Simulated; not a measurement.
**Al2Au: the effect of functional**

The system is Al2Au.

```xyz
3
Lattice="0.0000 2.9595 2.9595 2.9595 0.0000 2.9595 2.9595 2.9595 0.0000" Properties=species:S:1:pos:R:3 pbc="T T T"
Au    0.0000    0.0000    0.0000
Al    4.4392    4.4392    4.4392
Al    1.4797    1.4797    1.4797
```

The cell isn't the ideal one: volume scaled by 0.96.

Alike in all runs:

* Program: an electronic-structure code
* Task: single point
* Potentials or basis: all-electron LAPW, scalar-relativistic
* Cutoff: 236 eV (chosen from the basis error)
* Basis error allowed: 0.002 eV/atom
* k mesh: 8 × 8 × 8
* Occupations: fermi-dirac, width 0.05 eV
* Spin: no spin polarisation

| functional | pressure (GPa) |
| --- | --- |
| LDA | 2.2 |
| PBEsol | ? |
| r2SCAN | 6.0 |

Problem. What does the run with functional PBEsol give?

Solution. Pressure 5.2 GPa.

Run times: 3 timed runs behind this (inputs of 3 atoms) took 15 to 21 s of wall time each, on 2 threads of AMD EPYC 7571. The hosts were shared, so the times are rough. The program was a development build.
